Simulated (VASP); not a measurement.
**TlSn under changes of volume**

One of the cells (29.154 Å³/atom); the others are scaled copies at fixed shape and fractional positions:

```xyz
2
Lattice="3.6387 0.0000 0.0000 0.0000 3.6387 0.0000 0.0000 0.0000 4.4040" Properties=species:S:1:pos:R:3 pbc="T T T"
Tl    0.0000    0.0000    0.0000
Sn    1.8193    1.8193    2.2020
```

| Item | Value |
| --- | --- |
| Program | VASP 6.6.1 |
| Functional | PBE |
| Potentials or basis | VASP PAW PBE potentials, release 64 (Tl_d, Sn_d) |
| Cutoff | 520 eV |
| k mesh | 7 × 7 × 6 |
| Occupations | fermi-dirac, width 0.05 eV |
| Spin | no spin polarisation |

| volume (Å³/atom) | energy over the lowest point (meV/atom) | pressure (GPa) |
| --- | --- | --- |
| 26.868 | 31.14 | 4.2 |
| 27.439 | ? | ? |
| 28.011 | 9.02 | 2.0 |
| 29.154 | 0.34 | 0.4 |
| 29.726 | 0.00 | -0.3 |
| 30.297 | 1.93 | -0.9 |

Question: What does the run at 27.439 Å³/atom give?

Answer: Energy over the lowest point 18.18 meV/atom; pressure 3.0 GPa.

Worked out: A Birch-Murnaghan fit of order 3 (a polynomial in V^(-2/3)) to the other rows has its minimum at 29.51 Å³/atom with B0 = V·E''(V) = 34 GPa and B' = 5.9 at fixed shape and positions, which overstates the stiffness. It gives 18.18 meV/atom at 27.439 Å³/atom, against the run's 18.18, and -dE/dV = 3.1 GPa, against 3.0.

Energies are extrapolated to zero smearing.

Run times: 6 timed runs behind this (PBE equation of state; inputs of 2 atoms) took 16 to 20 s of wall time each (median 18 s), on one MPI rank of AMD EPYC 9R45 (Zen 5). Launch command: `mpirun -np 1 vasp_std > vasp.out`. The hosts were shared, so the times are rough.
